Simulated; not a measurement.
## Al₄Ga₁₂N₁₇: course of a relaxation

The calculation used an electronic-structure code, DFT PBE, scalar-relativistic, plane waves, PAW. (420 eV cutoff, 2×2×2 k-mesh, shifted by half a step, Gaussian smearing of 0.01 eV, no spin polarisation)

What was changed: N interstitial, charge -1, atoms relaxed at the host's cell.

In a supercell of 33 atoms the defect feels its periodic images.

Spin polarisation was left out.

Command:

```bash
dft run input.yaml --threads 4 --pin off --max-ram 10240MiB --backend cpu --events-out ev --progress --plain --runs-dir out
```

Input:

```yaml
crystal:
  lattice:
    - [-5.189705925, 0.0, -5.5320302945]
    - [-5.1974839481, 0.0, 5.5322870545]
    - [5.1935949365, 6.3908402748, -0.00012838]
  atoms:
    - { symbol: Al, position: [0.2916619864, 0.9594957544, 0.25] }
    - { symbol: Al, position: [0.5519814229, 0.214412903, 0.7613389241] }
    - { symbol: Al, position: [0.7848530529, 0.4633825458, 0.25] }
    - { symbol: Al, position: [0.0406424988, 0.7030739789, 0.7386610759] }
    - { symbol: Ga, position: [0.208349987, 0.5413103529, 0.25] }
    - { symbol: Ga, position: [0.4570837741, 0.7927793074, 0.7476851133] }
    - { symbol: Ga, position: [0.7074293461, 0.0417605222, 0.25] }
    - { symbol: Ga, position: [0.9593986608, 0.2950941941, 0.7523148867] }
    - { symbol: Ga, position: [0.833503079, 0.6661970537, -0.0010190754] }
    - { symbol: Ga, position: [0.0845221544, 0.9172161291, 0.5010190754] }
    - { symbol: Ga, position: [0.3346196051, 0.1641926509, -0.000820706] }
    - { symbol: Ga, position: [0.5854403111, 0.415013357, 0.500820706] }
    - { symbol: Ga, position: [0.920505763, 0.0850898849, 0.0004406777] }
    - { symbol: Ga, position: [0.1700650853, 0.3346492072, 0.4995593223] }
    - { symbol: Ga, position: [0.4106515657, 0.5811356645, -0.0019094262] }
    - { symbol: Ga, position: [0.6625609919, 0.8330450907, 0.5019094262] }
    - { symbol: "N", position: [0.3922353983, 0.735969986, 0.25] }
    - { symbol: "N", position: [0.6471464967, 0.9874481912, 0.7549726799] }
    - { symbol: "N", position: [0.8942138788, 0.249050902, 0.25] }
    - { symbol: "N", position: [0.1421738168, 0.4824755113, 0.7450273201] }
    - { symbol: "N", position: [0.0362006252, 0.8519686097, -0.0136114684] }
    - { symbol: "N", position: [0.2998120936, 0.1155800781, 0.5136114684] }
    - { symbol: "N", position: [0.5263459203, 0.3559542212, 0.001313169] }
    - { symbol: "N", position: [0.7750327513, 0.6046410522, 0.498686831] }
    - { symbol: "N", position: [0.1097653706, 0.2739394673, 0.0004301561] }
    - { symbol: "N", position: [0.3593352145, 0.5235093112, 0.4995698439] }
    - { symbol: "N", position: [0.5935267967, 0.766285747, -0.0083962558] }
    - { symbol: "N", position: [0.8519230525, 0.0246820028, 0.5083962558] }
    - { symbol: "N", position: [0.9758245938, 0.6339041956, 0.25] }
    - { symbol: "N", position: [0.2259368727, 0.8924037168, 0.7469700893] }
    - { symbol: "N", position: [0.4760354248, 0.143132752, 0.25] }
    - { symbol: "N", position: [0.7289667833, 0.3954336274, 0.7530299107] }
    - { symbol: "N", position: [0.9662202723, 0.9597406782, 0.25] }
  host:
    lattice:
      - [5.1935949365, 0.0, -0.00012838]
      - [0.0, 3.1954201374, 0.0]
      - [-0.0038890115, 0.0, 5.5321586745]
    atoms:
      - { symbol: Al, position: [0.0005224623, 0.5, 0.6673119604] }
      - { symbol: Ga, position: [0.4991303624, 0.5, 0.3351907145] }
      - { symbol: Ga, position: [0.4991927331, 0.0, 0.8312983414] }
      - { symbol: Ga, position: [0.9998066578, 0.0, 0.1662298091] }
      - { symbol: "N", position: [0.1193080173, 0.5, 0.3411965508] }
      - { symbol: "N", position: [0.1169919225, 0.0, 0.8253068738] }
      - { symbol: "N", position: [0.6201889502, 0.0, 0.1661594762] }
      - { symbol: "N", position: [0.6324589044, 0.5, 0.6673072738] }
total_charge: -1
basis:
  ecutwfc: 420
  xc_grid: 2
kpoints:
  mp_grid: { grid: [2, 2, 2], shift: [0.5, 0.5, 0.5] }
hamiltonian:
  xc: pbe
scf:
  occupations: { method: gaussian, width: 0.01 }
output:
  forces: true
  stress: false
  eigenvalues: true
  charged_corrections:
    defect_position: [0.97916667, 0.97916667, 0.25]
    epsilon: [[11.0354, 0.0, -0.0101], [0.0, 9.861, 0.0], [-0.0101, 0.0, 9.8862]]
  write_density: true
  write_potential: true
  elf: true
  volumetric_format: npy
relax:
  adjacent_minimum: "off"
  f_tol: 0.025
  max_steps: 45
```

F is the free energy.

Steps:

```
step F − F(1) (eV) largest force component (eV/Å)
   1         0.0000                           1.300
   2        -0.5175                           0.468
   3        -0.6194                           0.566
   4        -0.7326                           1.164
   5        -0.9886                           1.442
   6        -1.2528                           1.243
   7        -1.6482                           1.733
   8        -2.2980                           0.989
   9        -2.5968                           0.729
  10        -2.8973                           1.318
  11        -3.2552                           1.282
  12        -3.4870                           0.592
  13        -3.5172                           0.181
  14        -3.5199                           0.024
  15        -3.5199                           0.024
```

Relaxed structure:

```
CELL_PARAMETERS angstrom
-5.18971 0.00000 -5.53203
-5.19748 0.00000 5.53229
5.19359 6.39084 -0.00013
ATOMIC_POSITIONS crystal
Al 0.29064 0.94247 0.25000
Al 0.55574 0.20615 0.76446
Al 0.77767 0.49571 0.25000
Al 0.04128 0.69169 0.73554
Ga 0.17108 0.50934 0.25000
Ga 0.45839 0.78223 0.74989
Ga 0.70429 0.01811 0.25000
Ga 0.95850 0.28234 0.75011
Ga 0.83446 0.66632 0.99243
Ga 0.09203 0.92389 0.50757
Ga 0.34025 0.15515 0.00018
Ga 0.59007 0.40497 0.49982
Ga 0.92653 0.06092 0.98969
Ga 0.18685 0.32123 0.51031
Ga 0.40238 0.57245 0.99780
Ga 0.65457 0.82465 0.50220
N 0.38578 0.71879 0.25000
N 0.64915 0.97955 0.76051
N 0.94239 0.34489 0.25000
N 0.13864 0.46904 0.73949
N 0.03895 0.83238 0.98653
N 0.30242 0.09584 0.51347
N 0.52092 0.35112 0.99815
N 0.77277 0.60297 0.50185
N 0.11249 0.25613 0.99253
N 0.36995 0.51360 0.50747
N 0.59576 0.75431 0.99362
N 0.85214 0.01069 0.50638
N 0.97075 0.67099 0.25000
N 0.22735 0.88203 0.74582
N 0.47870 0.13040 0.25000
N 0.73152 0.38621 0.75418
N 0.92952 0.14741 0.25000
```

The run converged. The run took 100 s on 4 threads of AMD EPYC 7B13 (Zen 3), with other jobs on the host, peak memory 1.2 GiB.